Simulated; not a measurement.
Input and command of a plane-wave DFT calculation:

```yaml
crystal:
  lattice:
    - [3.009, 0.0, 0.0]
    - [0.0, 3.009, 0.0]
    - [0.0, 0.0, 4.041]
  atoms:
    - { symbol: Ti, position: [0.5, 0.5, 0.5] }
    - { symbol: Hg, position: [-0.010650305, -0.010650305, -0.010650305] }
basis:
  ecutwfc: 420
kpoints:
  mp_grid: { grid: [16, 16, 12] }
hamiltonian:
  xc: pbesol
scf:
  occupations: { method: gaussian, width: 0.15 }
output:
  forces: true
  stress: true
  eigenvalues: true
```

```bash
dft run input.yaml --threads 1 --pin off --max-ram 2560MiB --backend cpu --events-out ev --progress --plain --runs-dir out
```

Processor: Arm Neoverse V1, 1 thread, on a host shared with other jobs.

Estimate time, memory and problem size.

About 49 s on 1 thread of Arm Neoverse V1 (shared host), peak memory 0.83 GiB. It solves 20 bands at 826 k points (the mesh reduced by symmetry) with about 709 plane waves, in 7 SCF iterations.
